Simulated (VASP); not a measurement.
GaSe under changes of volume

One of the cells (24.613 Å³/atom); the others are scaled copies at fixed shape and fractional positions:

```
Se Ga
1.0
     3.76678    0.00000    0.00000
    -1.88339    3.26213    0.00000
     0.00000    0.00000   16.02443
Se Ga
4 4
Direct
  0.66667 0.33333 0.40000
  0.33333 0.66667 0.90000
  0.66667 0.33333 0.10000
  0.33333 0.66667 0.60000
  0.66667 0.33333 0.82300
  0.33333 0.66667 0.32300
  0.66667 0.33333 0.67700
  0.33333 0.66667 0.17700
```

| Quantity | Value |
| --- | --- |
| Program | VASP 6.6.1 |
| Functional | PBE |
| Potentials or basis | VASP PAW PBE potentials, release 64 (Se, Ga_d) |
| Cutoff | 520 eV |
| k mesh | 8 × 8 × 2 |
| Occupations | fermi-dirac, width 0.05 eV |
| Spin | no spin polarisation |

| volume (Å³/atom) | energy over the lowest point (meV/atom) | pressure (GPa) | gap on the mesh (eV) |
| --- | --- | --- | --- |
| 22.683 | 60.29 | 7.8 | 1.20 |
| 23.165 | 39.33 | 6.1 | 1.24 |
| 23.648 | 23.35 | 4.5 | 1.26 |
| 24.613 | ? | ? | ? |
| 25.096 | 0.57 | 0.7 | 1.04 |
| 25.578 | 0.00 | -0.3 | 0.96 |

Question: What does the run at 24.613 Å³/atom give?

Answer: Energy over the lowest point 4.40 meV/atom; pressure 1.9 GPa; gap on the mesh 1.12 eV.

Worked out: A Birch-Murnaghan fit of order 3 (a polynomial in V^(-2/3)) to the other rows has its minimum at 25.43 Å³/atom with B0 = V·E''(V) = 53 GPa and B' = 4.6 at fixed shape and positions, which overstates the stiffness. It gives 4.41 meV/atom at 24.613 Å³/atom, against the run's 4.40, and -dE/dV = 1.9 GPa, against 1.9. A parabola through the other rows of the gap, of slope -3.88 eV per unit of ln V there, gives 1.15 eV, against the run's 1.12.

Energies are extrapolated to zero smearing.

Caveats: this functional lacks dispersion, which binds the layers, so the pressure and a relaxed spacing across them are unreliable; forces of over 1 eV/Å show positions far from the minimum, so gaps and moduli don't describe the material at rest.

A mesh can miss the band edges. Spin-orbit coupling on Ga, Se is left out.

Run times: 6 timed runs behind this (PBE equation of state; inputs of 8 atoms) needed 5.5 to 8.5 min of wall time each (median 6.4 min), on one MPI rank of Intel Xeon Platinum 8375C (Ice Lake). Launch command: `mpirun -np 1 vasp_std > vasp.out`. The hosts were shared with other jobs.
